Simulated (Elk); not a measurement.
# ZnS: band gap against volume per atom

All results are calculated (Elk 11.2.3 patched). All-electron APW+lo DFT of a crystal at fixed atoms; Kohn-Sham levels at symmetry points; band -1 is the highest filled and +1 the lowest empty one at that point, spin up along a +z start moment, with the sphere and l that carry most of the state.

Cell of the first row (space group F-43m, No. 216):
```
cell vectors (Å)
   0.0000     2.6494     2.6494
   2.6494     0.0000     2.6494
   2.6494     2.6494     0.0000
atoms (fractions of the cell vectors)
Zn  0.00000  0.00000  0.00000
S   0.75000  0.75000  0.75000
```

Settings of every row: method all-electron APW+lo; functional PBE; relativity scalar; k mesh 9x9x9; filling fermi-dirac; smearing width 0.0272 eV; radius times cutoff 8; density cutoff 16 1/bohr; wave l max 10; potential l max 7; inner l max 3; radial mesh scale 2; empty states per atom 8; radial step 4; loop limit 120; point nuclei yes; added local orbitals S d.

Atom:
```csv
element,start moment (sign of the seed field),sphere radius (Å)
Zn,0,1.1219
S,0,1.0266
```

Limits: semilocal functionals tend to give too small a gap.

```csv
row,volume per atom (Å³),band gap (eV),smallest direct gap on path (eV)
1,18.598,2.364,2.364
2,18.993,2.271,2.271
3,19.389,2.18,2.18
4,19.587,2.135,2.135
5,19.785,?,?
6,19.983,2.049,2.049
7,20.181,2.006,2.006
8,20.576,1.923,1.923
9,20.972,1.842,1.842
```

Question: what band gap should row 5 give?

Worked fit of band gap. Take t = volume per atom − 20, in Å³. The shown rows have t = -1.402, -1.007, -0.611, -0.413, -0.017, 0.181, 0.576, 0.972. Least squares give band gap = 2.0449 − 0.21636 × t + 0.00802 × t² eV; a straight line predicts inner rows, each left out in turn, worse (root mean square 0.0036 against 0.00042 eV). The rows lie off it by 0.000, 0.000, 0.000, -0.001, 0.000, 0.000, 0.000, 0.000. The withheld row has t = -0.215, so the fit gives 2.0449 − 0.21636 × (-0.215) + 0.00802 × (-0.215)² = 2.092 eV.

The calculation gave 2.092 eV. The fit meets it to the printed digit.

The other values of row 5: smallest direct gap on path 2.092 eV.

Time and hardware: 9 timed runs behind this (inputs of 2 atoms) took 1.7 to 2.7 min of wall time each (median 1.9 min), on one thread of Arm Neoverse N1 or Intel Xeon Platinum 8259CL (Skylake/Cascade Lake). Launch command: `OMP_NUM_THREADS=1 elk`. The hosts were shared, so the times are rough.
